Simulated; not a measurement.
# SrC2 under changes of volume

One of the cells (19.089 Å³/atom); the others are scaled copies at fixed shape and fractional positions:

```
CELL_PARAMETERS angstrom
-2.05715 2.05715 3.38300
2.05715 -2.05715 3.38300
2.05715 2.05715 -3.38300
ATOMIC_POSITIONS crystal
Sr 0.00000 0.00000 0.00000
C 0.58800 0.58800 0.00000
C 0.41200 0.41200 0.00000
```

| Quantity | Value |
| --- | --- |
| Program | unnamed code |
| Functional | PBEsol |
| Potentials or basis | built-in PAW |
| Cutoff | 420 eV (not typed: the program's choice for these potentials) |
| k mesh | 8 × 8 × 8 |
| Occupations | fermi-dirac, width 0.05 eV |
| Spin | no spin polarisation |

```csv
volume (Å³/atom),energy over the lowest point (meV/atom),pressure (GPa),gap on the mesh (eV),largest force (eV/Å)
17.943,75.36,11.4,1.69,9.320
18.325,50.99,9.1,1.73,8.368
18.707,?,?,?,?
19.089,17.73,5.0,1.81,6.619
19.470,7.91,3.2,1.84,5.816
19.852,2.10,1.6,1.87,5.057
20.234,0.00,0.2,1.90,4.338
```

What does the run at 18.707 Å³/atom give?

Energy over the lowest point 31.94 meV/atom; pressure 6.9 GPa; gap on the mesh 1.77 eV; largest force 7.469 eV/Å.

Worked out: A Birch-Murnaghan fit of order 3 (a polynomial in V^(-2/3)) to the other rows has its minimum at 20.28 Å³/atom, just outside them, with B0 = V·E''(V) = 74 GPa and B' = 3.7 at fixed shape and positions, which overstates the stiffness. It gives 31.94 meV/atom at 18.707 Å³/atom, against the run's 31.94, and -dE/dV = 7.0 GPa, against 6.9. A straight line through the other rows of the gap, of slope 1.76 eV per unit of ln V, gives 1.77 eV, against the run's 1.77.

Energies are extrapolated to zero smearing.

Caveats: the PAW data sets come from PBE, with cores solved anew for the run's functional, which leaves a small shift of forces and pressure; forces of over 1 eV/Å show positions far from the minimum, so gaps and moduli don't describe the material at rest.

A mesh can miss the band edges. Spin-orbit coupling on Sr is left out.

Time and hardware: 7 timed runs behind this (PBEsol single point; inputs of 3 atoms) took 2.1 to 3.2 s of wall time each (median 2.4 s), on one thread of Intel Xeon at 2.3 GHz. Launch command: `dft run input.yaml --threads 1 --pin off --max-ram 3584MiB --backend cpu --events-out ev --progress --plain --runs-dir out`. The hosts were shared with other jobs. The program was a development build.
